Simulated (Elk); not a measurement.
## Bands of Ca

```yaml
crystal:
  lattice:
    - [1.97128, -3.39549, 0.00000]
    - [1.97128, 3.39549, 0.00000]
    - [0.00000, 0.00000, 6.50911]
  atoms:
    - { symbol: Ca, position: [0.83559, 0.16441, 0.25000] }
    - { symbol: Ca, position: [0.16441, 0.83559, 0.75000] }
```

Atoms are numbered in the order listed.

Conventional cell: a = 3.943 Å, b = 6.791 Å, c = 6.509 Å, α = 90.00°, β = 90.00°, γ = 90.00°. Ca (atom 1) is surrounded by 12 Ca at 3.93 to 3.98 Å.

Structure from Materials Project entry mp-132 (possibly hypothetical), not relaxed further.

Method: DFT, PBE, all-electron APW+lo, Dirac cores, scalar-relativistic bands (Elk 11.2.3 with local patches).

Numerical set-up: a Γ-centred 9×9×5 k mesh, Fermi–Dirac smearing of 0.0544 eV, R·Kmax = 8 on the mean sphere radius, lmax = 10, no spin polarisation; local orbitals for empty d or f shells were added to the species files; no run of a second program bears this one out, and levels, gaps and moments can depend on Elk's basis and start.

Points in fractions of the reciprocal vectors of this cell: Γ (0, 0, 0), Y (-0.5, 0.5, 0), C0 (-0.334, 0.666, 0), Σ0 (0.334, 0.334, 0), Z (0, 0, 0.5), A0 (0.334, 0.334, 0.5), E0 (-0.334, 0.666, 0.5), T (-0.5, 0.5, 0.5). The path runs Γ–Y–C0–Σ0–Γ–Z–A0–E0–T. Energies are in eV from the Fermi level; (×n) counts levels within 4 meV of each other, which need not be degenerate by symmetry.

Question: Metal or insulator at this level of theory?

Answer: No gap opens: metallic or semimetallic.

Question: Tabulate bands 8 to 13, counted from the lowest band of the run, along the path.

Answer: 
| k (1/Å) | point | band 8 | band 9 | band 10 | band 11 | band 12 | band 13 |
| --- | --- | --- | --- | --- | --- | --- | --- |
| 0.00 | Γ | -23.05 | -4.01 | -1.07 | -0.28 | 2.18 | 2.23 |
| 0.12 |  | -23.05 | -3.95 | -1.01 | -0.27 | 2.05 | 2.28 |
| 0.25 |  | -23.05 | -3.75 | -0.81 | -0.24 | 1.79 | 2.26 |
| 0.37 |  | -23.06 | -3.43 | -0.51 | -0.19 | 1.44 | 2.02 |
| 0.49 |  | -23.06 | -2.99 | -0.16 | -0.10 | 1.04 | 1.79 |
| 0.62 |  | -23.07 | -2.46 | 0.01 | 0.16 | 0.58 | 1.68 |
| 0.74 |  | -23.07 | -1.87 | 0.05 | 0.13 | 0.34 | 1.49 |
| 0.86 |  | -23.07 | -1.26 | -0.51 | 0.23 | 0.39 | 1.32 |
| 0.93 | Y | -23.08 | -1.08 | -0.69 | 0.24 | 0.39 | 1.29 |
| 0.98 |  | -23.08 | -1.07 | -0.68 | 0.25 | 0.39 | 1.29 |
| 1.10 |  | -23.08 | -0.97 | -0.62 | 0.30 | 0.39 | 1.30 |
| 1.22 |  | -23.08 | -0.78 | -0.51 | 0.34 | 0.40 | 1.32 |
| 1.34 |  | -23.09 | -0.52 | -0.37 | 0.15 | 0.52 | 1.35 |
| 1.45 | C0 | -23.09 | -0.24 | -0.23 | -0.19 | 0.59 | 1.40 |
| 1.58 |  | -23.08 | -0.55 | -0.39 | 0.18 | 0.51 | 1.36 |
| 1.71 |  | -23.08 | -0.83 | -0.54 | 0.35 | 0.37 | 1.34 |
| 1.83 |  | -23.08 | -1.02 | -0.64 | 0.27 | 0.38 | 1.34 |
| 1.96 |  | -23.07 | -1.11 | -0.69 | 0.22 | 0.38 | 1.33 |
| 2.08 |  | -23.07 | -1.08 | -0.68 | 0.23 | 0.38 | 1.33 |
| 2.21 |  | -23.08 | -0.94 | -0.60 | 0.31 | 0.38 | 1.34 |
| 2.33 |  | -23.08 | -0.69 | -0.47 | 0.29 | 0.44 | 1.35 |
| 2.46 |  | -23.09 | -0.39 | -0.30 | 0.01 | 0.56 | 1.38 |
| 2.52 | Σ0 | -23.09 | -0.24 | -0.23 | -0.19 | 0.59 | 1.40 |
| 2.59 |  | -23.09 | -0.50 | -0.10 | -0.09 | 0.56 | 1.41 |
| 2.71 |  | -23.08 | -1.13 | 0.13 | 0.17 | 0.40 | 1.54 |
| 2.84 |  | -23.07 | -1.79 | 0.21 | 0.31 | 0.40 | 1.62 |
| 2.96 |  | -23.06 | -2.41 | 0.04 | 0.20 | 0.72 | 1.55 |
| 3.09 |  | -23.06 | -2.96 | -0.13 | -0.09 | 1.06 | 1.71 |
| 3.21 |  | -23.05 | -3.41 | -0.50 | -0.18 | 1.42 | 1.96 |
| 3.34 |  | -23.05 | -3.74 | -0.81 | -0.24 | 1.76 | 2.22 |
| 3.46 |  | -23.05 | -3.94 | -1.01 | -0.27 | 2.02 | 2.31 |
| 3.59 | Γ | -23.05 | -4.01 | -1.07 | -0.28 | 2.18 | 2.23 |
| 3.71 |  | -23.05 | -3.95 | -1.41 | 0.02 | 2.11 | 2.21 |
| 3.83 |  | -23.06 | -3.76 | -1.98 | 0.49 | 1.94 | 2.18 |
| 3.95 |  | -23.06 | -3.45 | -2.54 | 0.93 | 1.67 | 2.18 |
| 4.07 | Z | -23.06 | -3.04 | -3.04 | 1.33 | 1.33 | 2.22 |
| 4.20 |  | -23.07 | -2.97 | -2.97 | 1.33 | 1.33 | 2.15 |
| 4.32 |  | -23.07 | -2.79 | -2.79 | 1.32 | 1.32 | 1.96 |
| 4.45 |  | -23.07 | -2.48 | -2.48 | 1.28 | 1.28 | 1.74 |
| 4.57 |  | -23.08 | -2.08 | -2.08 | 1.13 | 1.13 | 1.58 |
| 4.70 |  | -23.08 | -1.59 | -1.59 | 0.91 | 0.91 | 1.45 |
| 4.82 |  | -23.08 | -1.05 | -1.05 | 0.68 | 0.68 | 1.26 |
| 4.95 |  | -23.08 | -0.49 | -0.49 | 0.50 | 0.50 | 0.95 |
| 5.07 |  | -23.07 | 0.02 | 0.02 | 0.36 | 0.36 | 0.60 |
| 5.14 | A0 | -23.07 | 0.15 | 0.15 | 0.36 | 0.36 | 0.49 |
| 5.20 |  | -23.07 | 0.07 | 0.07 | 0.29 | 0.29 | 0.63 |
| 5.33 |  | -23.08 | -0.22 | -0.22 | 0.17 | 0.17 | 1.01 |
| 5.45 |  | -23.08 | -0.48 | -0.48 | 0.11 | 0.11 | 1.27 |
| 5.58 |  | -23.08 | -0.64 | -0.64 | 0.07 | 0.07 | 1.39 |
| 5.70 |  | -23.08 | -0.67 | -0.67 | 0.07 | 0.07 | 1.42 |
| 5.83 |  | -23.08 | -0.58 | -0.58 | 0.09 | 0.09 | 1.35 |
| 5.95 |  | -23.08 | -0.36 | -0.36 | 0.13 | 0.13 | 1.16 |
| 6.08 |  | -23.07 | -0.07 | -0.07 | 0.22 | 0.22 | 0.83 |
| 6.21 | E0 | -23.07 | 0.15 | 0.15 | 0.36 | 0.36 | 0.49 |
| 6.32 |  | -23.07 | -0.06 | -0.06 | 0.24 | 0.24 | 0.80 |
| 6.44 |  | -23.08 | -0.34 | -0.34 | 0.17 | 0.17 | 1.12 |
| 6.56 |  | -23.08 | -0.54 | -0.54 | 0.12 | 0.12 | 1.31 |
| 6.68 |  | -23.08 | -0.66 | -0.66 | 0.10 | 0.10 | 1.39 |
| 6.73 | T | -23.08 | -0.67 | -0.67 | 0.10 | 0.10 | 1.40 |

Cost: the Elk run behind this (2 atoms in its input) took 2.3 min of wall time on one thread of Arm Neoverse V1. Launch command: `OMP_NUM_THREADS=1 elk`. The host was shared, so the time is rough.
